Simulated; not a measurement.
Crystal: ZrOs.

```
CELL_PARAMETERS angstrom
3.26300 0.00000 0.00000
0.00000 3.26300 0.00000
0.00000 0.00000 3.26300
ATOMIC_POSITIONS crystal
Os 0.00000 0.00000 0.00000
Zr 0.50000 0.50000 0.50000
```

```yaml
Program: an electronic-structure code
Task: relaxation of cell and atoms
Functional: PBEsol
Dispersion: D3(BJ)-ATM
Potentials_or_basis: built-in PAW
Cutoff: "420 eV (not typed: the program's choice for these potentials)"
k_mesh: 8 × 8 × 8
Occupations: fermi-dirac, width 0.05 eV
Spin: no spin polarisation
```

At the start: volume 17.37 Å³/atom.

Task: Where does the relaxation end?

Result: It ends after 4 steps and the volume is 16.70 Å³/atom (-3.8 %); space group Pm-3m (No. 221, to 0.05 Å).

The path:
| step | energy change (eV) | largest force (eV/Å) | volume (Å³) |
| --- | --- | --- | --- |
| 1 | 0.0000 | 0.0000 | 34.74 |
| 2 | -0.0354 | 0.0000 | 33.62 |
| 3 | -0.0365 | 0.0000 | 33.41 |
| 4 | -0.0361 | 0.0000 | 33.41 |

Final structure:
```
CELL_PARAMETERS angstrom
3.22076 0.00000 0.00000
0.00000 3.22076 0.00000
0.00000 0.00000 3.22076
ATOMIC_POSITIONS crystal
Os 0.00000 0.00000 0.00000
Zr 0.50000 0.50000 0.50000
```

Caveat: the plane-wave basis is chosen anew once the cell has moved, so the energies of steps on either side of that aren't comparable; pairwise dispersion overbinds metals, which lowers pressure and volume; the PAW data sets come from PBE, with cores solved anew for the run's functional, which leaves a small shift of forces and pressure.

Run time: the run behind this (2 atoms in its input) took 3.9 s of wall time on 2 threads of Arm Neoverse V2, with a peak memory of 0.32 GiB. Command: `dft run input.yaml --threads 2 --pin off --max-ram 5632MiB --backend cpu --events-out ev --progress --plain --runs-dir out`. The host was shared, and the program was a development build.
